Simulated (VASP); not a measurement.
Crystal: EuAl2Si2.

```
Eu Si Al
1.0
     4.18100    0.00000    0.00000
    -2.09050    3.62085    0.00000
     0.00000    0.00000    7.25900
Eu Si Al
1 2 2
Direct
  0.00000 0.00000 0.00000
  0.66667 0.33333 0.73830
  0.33333 0.66667 0.26170
  0.66667 0.33333 0.37020
  0.33333 0.66667 0.62980
```

| Item | Value |
| --- | --- |
| Program | VASP 6.6.1 |
| Task | relaxation of cell and atoms |
| Functional | PBEsol |
| Dispersion | D4 |
| Potentials or basis | VASP PAW PBE potentials, release 64 (Eu, Si, Al) |
| Cutoff | 600 eV |
| k mesh | 7 × 7 × 4 |
| Occupations | fermi-dirac, width 0.05 eV |
| Spin | collinear spin, ferromagnetic start |
| Starting moments | [7.0, 0.0, 0.0, 0.0, 0.0] μB |

At the start: pressure -5.1 GPa; volume 21.98 Å³/atom.

**Question.** Where does the relaxation end?

**Answer.** Over 19 steps the energy falls by 40.7 meV/atom and the volume is 20.15 Å³/atom (-8.3 %); space group P-3m1 (No. 164, to 0.05 Å); moment 6.82 μB per cell.

Step by step:
```tsv
step	energy change (eV)	largest force (eV/Å)	pressure (GPa)	volume (Å³)
1	0.0000	0.3195	-5.12	109.89
2	5.0400	0.3007	-14.40	99.07
3	4.6244	5.6780	60.71	70.65
4	0.0654	0.8664	9.09	92.18
5	-0.0643	0.6014	6.09	94.79
6	-0.1315	0.4138	3.89	96.92
7	-0.1536	0.3253	2.90	97.99
8	-0.1619	0.2827	2.39	98.53
9	-0.1654	0.2618	2.16	98.80
10	-0.1887	0.1379	-1.17	102.67
11	-0.1913	0.1485	-0.42	101.70
12	-0.1970	0.1345	-0.26	101.40
13	-0.2020	0.1051	-0.01	100.74
14	-0.2034	0.0276	0.12	100.59
15	-0.2034	0.0262	0.10	100.60
16	-0.2035	0.0268	-0.10	100.84
17	-0.2035	0.0268	-0.10	100.79
18	-0.2036	0.0101	-0.05	100.78
19	-0.2036	0.0018	-0.03	100.77
```

Final structure:
```
Eu Si Al
1.0
     4.14069    0.00000    0.00000
    -2.07034    3.58594    0.00000
     0.00000    0.00000    6.78663
Eu Si Al
1 2 2
Direct
  0.00000 0.00000 0.00000
  0.66667 0.33333 0.74068
  0.33333 0.66667 0.25932
  0.66667 0.33333 0.36355
  0.33333 0.66667 0.63645
```

Caveat: the PAW data sets were made with another functional, which shifts forces and pressure a little; without U or exact exchange the f levels are misplaced, which can close gaps and shift moments and volumes; pairwise dispersion overbinds metals, which lowers pressure and volume.

Time and hardware: the PBEsol+D4 cell relaxation behind this (5 atoms in its input) took 85 min of wall time on one MPI rank of Intel Xeon Platinum 8488C (Sapphire Rapids). Launch command: `mpirun -np 1 vasp_std > vasp.out`. The host was shared with other jobs, which can slow a run.
